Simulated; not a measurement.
## In2Si2O7: gradients before and after relaxing the atoms

Start: an entry of the Crystallography Open Database (COD).

Space group C2/m (No. 12); a = 6.6260, b = 8.6040, c = 4.7070 Å, β = 102.94°.

```
site  Wyckoff  site symmetry       x       y       z
  In       4g              2  0.5000  0.8077  0.0000
  Si       4i              m  0.2203  0.0000  0.4101
  O5       2c            2/m  0.0000  0.0000  0.5000
  O6       4i              m  0.3902  0.0000  0.7177
  O8       8j              1  0.2348  0.1564  0.2183
```

One atom of each set is listed; the run and its k-mesh use a cell of 11 atoms with edges of 5.43, 5.43, 4.71 Å.

The numbers come from a DFT calculation (PBE, plane waves and PAW, scalar-relativistic, 420 eV cutoff, Γ-centred 5×5×5 k-points, Fermi–Dirac smearing 0.02 eV).

The largest force at the start is 0.16 eV/Å. Relaxing the ions at fixed cell moves them by 0.020 Å at most (atom 8, O) and 0.015 Å rms. End positions:

In (0.5000, 0.8063, 0.0000)
Si (0.2218, 0.0000, 0.4110)
O5 (0.0000, 0.0000, 0.5000)
O6 (0.3921, 0.0000, 0.7190)
O8 (0.2370, 0.1575, 0.2214)

```tsv
site	moved (Å)	first shell before	first shell after	V_zz before (10²¹ V/m²)	η before
In	0.012	6 O at 2.11–2.25 Å	6 O at 2.11–2.24 Å	9.18	0.26
Si	0.010	4 O at 1.61–1.64 Å	4 O at 1.62–1.64 Å	1.87	0.54
O5	0.000	2 Si at 1.61 Å, angle 180°	2 Si at 1.62 Å, angle 180°	9.39	0.14
O6	0.013	1 Si at 1.62 Å, 2 In at 2.14 Å	1 Si at 1.63 Å, 2 In at 2.15 Å	-7.88	0.46
O8	0.020	1 Si at 1.64 Å, 2 In at 2.11–2.25 Å	1 Si at 1.64 Å, 2 In at 2.11–2.24 Å	-7.42	0.57
```

Q: What are V_zz and η after the relaxation?

A: 

```tsv
site	V_zz after	η after	change of V_zz
In	8.91	0.31	-0.27
Si	1.97	0.44	+0.10
O5	9.56	0.12	+0.17
O6	-7.76	0.45	+0.12
O8	-7.40	0.58	+0.02
```

The largest change of V_zz is on In, from 9.18 to 8.91. In per cent, |V_zz| changes by -3 on In, +5 on Si, -1 to +2 on O (all sites that start above 0.5).

Without spin–orbit coupling (the program notes it for In) the gradients can shift by some per cent, and by up to a factor of two, as the program warns.
Before: At this cell the PBE pressure is 8 GPa, so with PBE the cell would grow if it were relaxed.
After: At this cell the PBE pressure is 7 GPa, so with PBE the cell would grow if it were relaxed.

Cost: of two timed runs behind this (inputs of 11 atoms), the shorter needed 24 s of wall time and the longer 55 s, on one thread of Arm Neoverse V1. Launch command: `dft run input.yaml --threads 1 --pin off --max-ram 2560MiB --backend cpu --events-out ev --progress --plain --runs-dir out`. The hosts were shared, so the times are rough. The program was a development build.
